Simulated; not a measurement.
# SrB₆ (Pm-3m) under several functionals

Plane-wave DFT with scalar-relativistic PAW potentials. The same structure was relaxed (cell and atoms, symmetry kept) in separate runs at each level. No spin polarisation.

| level | cutoff (eV) | k mesh | V (Å³/atom) | a (Å) | gap (eV) | B0 (GPa) |
| --- | --- | --- | --- | --- | --- | --- |
| LDA | 420 | 8×8×8 | 10.106 | 4.136 | 0.06 | – |
| PBE+D3(BJ) | 420 | 8×8×8 | 10.328 | 4.166 | 0.06 | – |
| PBEsol | 420 | 8×8×8 | 10.380 | 4.173 | 0.00 | 151 |
| PBE | 420 | 8×8×8 | 10.560 | 4.197 | 0.00 | – |

Where does r2SCAN (500 eV, k mesh 8×8×8) fall?

V (Å³/atom) 10.498, a (Å) 4.189, gap (eV) 0.00, B0 (GPa) 152. Its volume is between those of PBEsol and PBE. The usual order of volumes, LDA < PBEsol < PBE, holds here (10.106, 10.380, 10.560 Å³/atom). As a rule LDA overbinds; PBEsol, built on the gradient expansion of slowly varying densities, lies between LDA and PBE; PBE's stronger gradient term for exchange weakens bonds. Adding D3 to PBE changes the volume by -2.2 %; the term is attractive, so it pulls cells in. In ionic crystals its C6 for cations, set by coordination number and not by charge, is often too large, so it can pull in too far. r2SCAN lies 0.6 % under PBE in volume. B0 goes from 151.3 to 152.5 GPa as the volume grows by 1.1 %; on one curve with B' = 3.6 the volume alone, B ∝ V^(−B'), would give 145.3 GPa, and the rest of the difference is the functional's own stiffness. Each gap belongs to its own cell, so it mixes the functional's effect with that of the volume; gaps are the least found on the k mesh or on a band path.

Wall time of the runs with 7 atoms in the input, where recorded: PBEsol relaxation (4 runs), 2.9 to 3.1 s each; PBEsol cell relaxation, 6.3 s; PBE cell relaxation, 8.3 s; r2SCAN relaxation (4 runs), 11 to 12 s each; PBE+D3(BJ) cell relaxation, 13 s; r2SCAN cell relaxation, 13 s; LDA cell relaxation, 15 s. They ran on 2 threads of various Arm Neoverse and Intel Xeon processors. The times give a sense of scale, and aren't a controlled comparison. The hosts were shared with other jobs. The program was a development build.
